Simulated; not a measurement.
# What moves the field gradients of SiO₂?

Cell of run 1: a computed structure from the Materials Project (it need not be an observed phase), atoms as given.

Space group R-3:H (No. 148); a = 12.4918, c = 7.1126 Å, γ = 120.00°.

| site | Wyckoff | site symmetry | x | y | z |
| --- | --- | --- | --- | --- | --- |
| Si | 18f | 1 | 0.5853 | 0.6860 | 0.6290 |
| O7 | 18f | 1 | 0.9604 | 0.6065 | 0.5766 |
| O8 | 18f | 1 | 0.4386 | 0.1995 | 0.3956 |

One atom of each set is listed; the run and its k-mesh use a cell of 18 atoms with edges of 7.59, 7.59, 7.59 Å.

Relaxed positions (PBE, cell held):

Si (0.5863, 0.6878, 0.6254)
O7 (0.9561, 0.6036, 0.5843)
O8 (0.4386, 0.1972, 0.3989)

All runs are DFT with the program (plane waves and PAW, scalar-relativistic unless spin–orbit coupling is named, Γ-centred meshes, Fermi–Dirac smearing where given) in this cell.

Run 1: PBE, atoms as given; 420 eV, 4×4×4 k-points, smearing 0.02 eV.
Run 2: PBE, atoms relaxed; 420 eV, 4×4×4 k-points, smearing 0.02 eV.
Run 3: r2SCAN, at the relaxed atoms; 500 eV, 4×4×4 k-points, smearing 0.02 eV.
Run 4: PBE, at the relaxed atoms; 300 eV, 4×4×4 k-points, smearing 0.02 eV; this cutoff lies below the one recommended for these PAW files.

Task: What does each run give, and what moves the gradients most?

Result: 

| run | Si V_zz (η) | O7 V_zz (η) | O8 V_zz (η) |
| --- | --- | --- | --- |
| 1 | -0.81 (0.27) | 9.44 (0.14) | 9.32 (0.18) |
| 2 | -0.69 (0.11) | 9.65 (0.17) | 9.53 (0.22) |
| 3 | -0.65 (0.08) | 9.53 (0.17) | 9.42 (0.23) |
| 4 | -0.70 (0.11) | 9.21 (0.17) | 9.09 (0.23) |

V_zz in 10²¹ V/m². Against run 1, the gradient tensors on these sites move by at most 0.38 in run 2 (O8), 0.34 in run 3 (O8), 0.37 in run 4 (O8). Taken one at a time, the cutoff moves the tensors on these sites by up to 0.44 (largest principal value of the change, on O8), the positions of the atoms (as given or relaxed) by 0.38 (O8), the functional (r2SCAN with its higher cutoff) by 0.12 (O7).

In runs 1, 3 the atoms aren't at the calculated equilibrium (largest force 0.31, 0.32 eV/Å).

Timing: 4 timed runs behind this (inputs of 18 atoms) needed 8.4 to 40 s of wall time each, on one thread of Intel Xeon 6975P-C (Granite Rapids). Launch command: `dft run input.yaml --threads 1 --pin off --max-ram 2560MiB --backend cpu --events-out ev --progress --plain --runs-dir out`. The hosts were shared, so the times are rough. The program was a development build.
